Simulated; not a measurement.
# Stress against strain in Rh

```
CELL_PARAMETERS angstrom
0.00000 1.90155 1.90155
1.90155 0.00000 1.90155
1.90155 1.90155 0.00000
ATOMIC_POSITIONS crystal
Rh 0.00000 0.00000 0.00000
```

The conventional cell has a = 3.803 Å, b = 3.803 Å, c = 3.803 Å, α = 90.00°, β = 90.00°, γ = 90.00°. Around Rh (atom 1) lie 12 Rh at 2.69 Å.

The geometry is COD entry 9008482, unchecked; take it as a test cell.

Theory: DFT, PBE, all-electron LAPW, scalar-relativistic.

The runs use a Γ-centred 16×16×16 k mesh, Fermi–Dirac smearing of 0.08 eV, basis error target 1 meV/atom, no spin polarisation.

The strain is applied along the Cartesian axes of the cell as listed (γ is the engineering shear, twice εxy = εyz = εzx). Fractional coordinates are held (clamped ions).

σ is the change of stress from the unstrained cell, whose pressure is 5.98 GPa (positive in compression); in σ tension is positive, so slopes are stress–strain coefficients at that pressure. In a metal the k mesh adds noise.

Only quantities that a quadratic follows smoothly over the whole series are listed; rougher ones are left out.

| γ | σxy (GPa) |
| --- | --- |
| -0.0300 | -6.08 |
| -0.0200 | -4.05 |
| 0.0000 | 0.00 |
| 0.0100 | 1.99 |
| 0.0200 | 3.95 |
| 0.0300 | 5.91 |

**Question.** Fit the series and read off the stiffness at zero strain.

**Answer.** Least-squares fits y = p0 + p1 x + p2 x² to the rows give σxy (GPa): p1 = 200, p2 = -93. So C44 (clamped ions) = 200 GPa.

**Question.** One run, at γ = -0.0100, is withheld. Predict its row.

**Answer.** The fits give -2.01; the run gave -2.02.

Timing: 7 timed runs behind this needed 13 to 42 s of wall time each (median 41 s), on one thread of Arm Neoverse V1 (where recorded). Launch command of the longest: `dft run input.yaml --threads 1 --pin off --max-ram 3072MiB --backend cpu --events-out ev --progress --plain --runs-dir out`. Some hosts were shared, so the times are rough. The program was a development build.
